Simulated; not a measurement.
HfN:

```xyz
2
Lattice="0.0000 2.4548 2.4548 2.4548 0.0000 2.4548 2.4548 2.4548 0.0000" Properties=species:S:1:pos:R:3 pbc="T T T"
Hf    0.0000    0.0000    0.0000
N     1.2274    1.2274    1.2274
```

The cell comes from a database or a generator and needn't be the stable form of this composition.

Base run:

* Program: an electronic-structure code
* Functional: PBEsol
* Potentials or basis: all-electron LAPW, scalar-relativistic
* Cutoff: 392 eV (chosen from the basis error)
* Basis error allowed: 0.001 eV/atom
* k mesh: 9 × 9 × 9
* Occupations: fermi-dirac, width 0.05 eV
* Spin: no spin polarisation

Its results: pressure -5.0 GPa.

Problem. The run is repeated on the same cell with these changes: functional from PBEsol to r2SCAN. What comes out?

Solution. Pressure -2.2 GPa.

Cost: of two timed runs behind this (inputs of 2 atoms), the shorter needed 35 s of wall time and the longer 46 s, on one thread of Arm Neoverse V1. The hosts were shared, and the program was a development build.
